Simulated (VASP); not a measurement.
# BiTeBr (P3m1) in VASP: notebook, part 2 of 2

VASP 6.6.1.

## (3) Band structure, PBEsol

POSCAR

```
BiTeBr
1.0
    4.3096251506      0.0000000000      0.0000000000
   -2.1548125753      3.7322448612      0.0000000000
    0.0000000000      0.0000000000      6.8077732200
Bi Te Br
1 1 1
Direct
    0.0000000000      0.0000000000      0.0061479500
    0.3333333333      0.6666666667      0.2609319900
    0.6666666667      0.3333333333      0.7329200600
```

INCAR.step1

```
SYSTEM = BiTeBr
PREC = Accurate
ENCUT = 520
EDIFF = 1E-6
ISMEAR = 0
SIGMA = 0.02
LREAL = .False.
LASPH = .True.
NELM = 80
ALGO = Normal
ISIF = 2
LWAVE = .False.
LCHARG = .True.
GGA = PS
NBANDS = 21
```

KPOINTS.step1

```
regular mesh
0
Gamma
  8 8 4
  0 0 0
```

INCAR.step2

```
SYSTEM = BiTeBr
PREC = Accurate
ENCUT = 520
EDIFF = 1E-6
ISMEAR = 0
SIGMA = 0.05
LREAL = .False.
LASPH = .True.
NELM = 80
ALGO = Normal
ISIF = 2
LWAVE = .False.
LCHARG = .False.
GGA = PS
NBANDS = 21
ICHARG = 11
```

KPOINTS.step2

```
path GMKGALHA,LM,KH
15
line-mode
reciprocal
 0.0000000000  0.0000000000  0.0000000000  G
 0.5000000000  0.0000000000  0.0000000000  M

 0.5000000000  0.0000000000  0.0000000000  M
 0.3333333333  0.3333333333  0.0000000000  K

 0.3333333333  0.3333333333  0.0000000000  K
 0.0000000000  0.0000000000  0.0000000000  G

 0.0000000000  0.0000000000  0.0000000000  G
 0.0000000000  0.0000000000  0.5000000000  A

 0.0000000000  0.0000000000  0.5000000000  A
 0.5000000000  0.0000000000  0.5000000000  L

 0.5000000000  0.0000000000  0.5000000000  L
 0.3333333333  0.3333333333  0.5000000000  H

 0.3333333333  0.3333333333  0.5000000000  H
 0.0000000000  0.0000000000  0.5000000000  A

 0.5000000000  0.0000000000  0.5000000000  L
 0.5000000000  0.0000000000  0.0000000000  M

 0.3333333333  0.3333333333  0.0000000000  K
 0.3333333333  0.3333333333  0.5000000000  H
```

Potentials or basis: VASP PAW PBE potentials, release 64 (Bi_d, Te, Br).

Started as:

```bash
> cat potpaw_PBE.64/Bi_d/POTCAR potpaw_PBE.64/Te/POTCAR potpaw_PBE.64/Br/POTCAR > POTCAR
> cp INCAR.step1 INCAR
> cp KPOINTS.step1 KPOINTS
> mpirun -np 1 vasp_std > vasp.out
> cp INCAR.step2 INCAR
> cp KPOINTS.step2 KPOINTS
> mpirun -np 1 vasp_std > vasp.out
```

The run converged. Its results:

```yaml
Band_gap_on_the_k_mesh: 1.21 eV, direct
Band_gap_along_the_path: 1.16 eV, indirect (least direct gap 1.21 eV)
```

Levels at the corners of the path, in eV from the valence-band top:
```
point  band 10  band 11  band 12  band 13  band 14  band 15  band 16  band 17  band 18  band 19
    Γ    -1.77    -1.77    -0.74    -0.57    -0.57     1.55     2.40     2.40     6.19     7.17
    M    -3.05    -2.71    -1.94    -0.93    -0.61     1.93     3.04     3.97     4.77     8.21
    M    -3.05    -2.71    -1.94    -0.93    -0.61     1.93     3.04     3.97     4.77     8.21
    K    -3.15    -3.13    -2.04    -1.66    -1.06     3.28     3.94     3.96     6.42     7.06
    K    -3.15    -3.13    -2.04    -1.66    -1.06     3.28     3.94     3.96     6.42     7.06
    Γ    -1.77    -1.77    -0.74    -0.57    -0.57     1.55     2.40     2.40     6.19     7.17
    Γ    -1.77    -1.77    -0.74    -0.57    -0.57     1.55     2.40     2.40     6.19     7.17
    A    -1.79    -1.79    -0.48    -0.48    -0.05     1.16     2.22     2.22     6.18     7.32
    A    -1.79    -1.79    -0.48    -0.48    -0.05     1.16     2.22     2.22     6.18     7.32
    L    -2.58    -2.56    -1.50    -1.24    -1.08     2.54     2.88     3.46     5.48     7.41
    L    -2.58    -2.56    -1.50    -1.24    -1.08     2.54     2.88     3.46     5.48     7.41
    H    -3.55    -3.42    -1.22    -0.81    -0.48     2.24     3.11     3.50     7.07     7.42
    H    -3.55    -3.42    -1.22    -0.81    -0.48     2.24     3.11     3.50     7.07     7.42
    A    -1.79    -1.79    -0.48    -0.48    -0.05     1.16     2.22     2.22     6.18     7.32
    L    -2.58    -2.56    -1.50    -1.24    -1.08     2.54     2.88     3.46     5.48     7.41
    M    -3.05    -2.71    -1.94    -0.93    -0.61     1.93     3.04     3.97     4.77     8.21
    K    -3.15    -3.13    -2.04    -1.66    -1.06     3.28     3.94     3.96     6.42     7.06
    H    -3.55    -3.42    -1.22    -0.81    -0.48     2.24     3.11     3.50     7.07     7.42
```

Caveat: the log is that of the step along the path at fixed density, whose energy, stress, charges and moments have no meaning; the PAW data sets were made with another functional, which shifts forces and pressure a little; spin-orbit coupling is left out, which as a rule narrows the gap of such compounds by several tenths of an eV; this functional lacks dispersion, which binds the layers, so the pressure and a relaxed spacing across them are unreliable.

## (4) Band structure, r2SCAN

INCAR

```
SYSTEM = BiTeBr
PREC = Accurate
ENCUT = 520
EDIFF = 1E-6
ISMEAR = 0
SIGMA = 0.02
LREAL = .False.
LASPH = .True.
NELM = 80
ALGO = Normal
ISIF = 2
LWAVE = .False.
LCHARG = .False.
METAGGA = R2SCAN
LMIXTAU = .True.
NBANDS = 21
```

KPOINTS

```
regular mesh
0
Gamma
  8 8 4
  0 0 0
```

POSCAR is that of step 3.

KPOINTS_OPT

```
path GMKGALHA,LM,KH
15
line-mode
reciprocal
 0.0000000000  0.0000000000  0.0000000000  G
 0.5000000000  0.0000000000  0.0000000000  M

 0.5000000000  0.0000000000  0.0000000000  M
 0.3333333333  0.3333333333  0.0000000000  K

 0.3333333333  0.3333333333  0.0000000000  K
 0.0000000000  0.0000000000  0.0000000000  G

 0.0000000000  0.0000000000  0.0000000000  G
 0.0000000000  0.0000000000  0.5000000000  A

 0.0000000000  0.0000000000  0.5000000000  A
 0.5000000000  0.0000000000  0.5000000000  L

 0.5000000000  0.0000000000  0.5000000000  L
 0.3333333333  0.3333333333  0.5000000000  H

 0.3333333333  0.3333333333  0.5000000000  H
 0.0000000000  0.0000000000  0.5000000000  A

 0.5000000000  0.0000000000  0.5000000000  L
 0.5000000000  0.0000000000  0.0000000000  M

 0.3333333333  0.3333333333  0.0000000000  K
 0.3333333333  0.3333333333  0.5000000000  H
```

Started as:

```bash
> cat potpaw_PBE.64/Bi_d/POTCAR potpaw_PBE.64/Te/POTCAR potpaw_PBE.64/Br/POTCAR > POTCAR
> mpirun -np 1 vasp_std > vasp.out
```

Results (log left out):

* Free energy: -98.8557 eV
* Pressure: 0.1 GPa
* Largest force: 0.027 eV/Å
* Band gap on the k mesh: 1.56 eV, direct
* Band gap along the path: 1.53 eV, indirect (least direct gap 1.56 eV)

Forces on the atoms (eV/Å):
```
Bi   0.000  0.000  0.027
Te   0.000  0.000 -0.015
Br   0.000  0.000 -0.011
```

Levels at the corners of the path, in eV from the valence-band top:
```csv
point,band 10,band 11,band 12,band 13,band 14,band 15,band 16,band 17,band 18,band 19
Γ,-1.92,-1.92,-0.73,-0.65,-0.65,1.86,2.60,2.60,6.96,7.77
M,-3.17,-2.85,-2.02,-1.05,-0.66,2.27,3.29,4.28,5.25,8.82
M,-3.17,-2.85,-2.02,-1.05,-0.66,2.27,3.29,4.28,5.25,8.82
K,-3.28,-3.23,-2.15,-1.75,-1.09,3.54,4.23,4.31,6.91,7.60
K,-3.28,-3.23,-2.15,-1.75,-1.09,3.54,4.23,4.31,6.91,7.60
Γ,-1.92,-1.92,-0.73,-0.65,-0.65,1.86,2.60,2.60,6.96,7.77
Γ,-1.92,-1.92,-0.73,-0.65,-0.65,1.86,2.60,2.60,6.96,7.77
A,-1.94,-1.94,-0.57,-0.57,-0.04,1.53,2.42,2.42,6.76,7.85
A,-1.94,-1.94,-0.57,-0.57,-0.04,1.53,2.42,2.42,6.76,7.85
L,-2.71,-2.66,-1.53,-1.35,-1.17,2.85,3.19,3.70,5.99,7.93
L,-2.71,-2.66,-1.53,-1.35,-1.17,2.85,3.19,3.70,5.99,7.93
H,-3.67,-3.55,-1.35,-0.91,-0.52,2.55,3.48,3.80,7.56,7.97
H,-3.67,-3.55,-1.35,-0.91,-0.52,2.55,3.48,3.80,7.56,7.97
A,-1.94,-1.94,-0.57,-0.57,-0.04,1.53,2.42,2.42,6.76,7.85
L,-2.71,-2.66,-1.53,-1.35,-1.17,2.85,3.19,3.70,5.99,7.93
M,-3.17,-2.85,-2.02,-1.05,-0.66,2.27,3.29,4.28,5.25,8.82
K,-3.28,-3.23,-2.15,-1.75,-1.09,3.54,4.23,4.31,6.91,7.60
H,-3.67,-3.55,-1.35,-0.91,-0.52,2.55,3.48,3.80,7.56,7.97
```

Caveat: the PAW data sets were made with another functional, which shifts forces and pressure a little; spin-orbit coupling is left out, which as a rule narrows the gap of such compounds by several tenths of an eV.

## (5) The runs side by side

| level | gap on the mesh (eV) |
| --- | --- |
| PBE | 1.28 |
| PBEsol | 1.21 |
| r2SCAN | 1.56 |

Alike in all rows: task band structure; potentials or basis VASP PAW PBE potentials, release 64 (Bi_d, Te, Br); no spin polarisation; cell as given; k mesh 8 × 8 × 4; cutoff (eV) 520; smearing gaussian 0.02 eV.

On the cell as given the gap runs from 1.16 eV (PBEsol) to 1.53 eV (r2SCAN).

Caveats: spin-orbit coupling is left out, which as a rule narrows the gap of such compounds by several tenths of an eV; this functional lacks dispersion, which binds the layers, so the pressure and a relaxed spacing across them are unreliable (some runs); the PAW data sets were made with another functional, which shifts forces and pressure a little (some runs).

Total energies depend on the potentials used, so only differences within one code and one set of settings carry meaning.

## (6) Comparison with measurements

Step 2. Against the measured gap of BiTeBr, 0.6 eV (optical; quoted in “Strongly spin-orbit coupled two-dimensional electron gas emerging near the surface of polar semiconductors”, 2012, arxiv:1212.1552), the calculated 1.23 eV is off by +0.63 eV. Spin-orbit coupling on Bi, Br, Te is left out. The value is that of PBE, without temperature or zero-point motion. The cell is a database's relaxed one, not the measured one, which moves gaps too.

Step 3. A measured gap of BiTeBr is 0.6 eV (optical; quoted in “Strongly spin-orbit coupled two-dimensional electron gas emerging near the surface of polar semiconductors”, 2012, arxiv:1212.1552); the calculated 1.16 eV misses it by +0.56 eV. Spin-orbit coupling on Bi, Br, Te is left out. The value is that of PBEsol, without temperature or zero-point motion. The cell is a database's relaxed one, not the measured one, which moves gaps too.

Step 4. Against the measured gap of BiTeBr, 0.6 eV (optical; quoted in “Strongly spin-orbit coupled two-dimensional electron gas emerging near the surface of polar semiconductors”, 2012, arxiv:1212.1552), the calculated 1.53 eV is off by +0.93 eV. Spin-orbit coupling on Bi, Br, Te is left out. The value is that of r2SCAN, without temperature or zero-point motion. The cell is a database's relaxed one, not the measured one, which moves gaps too.
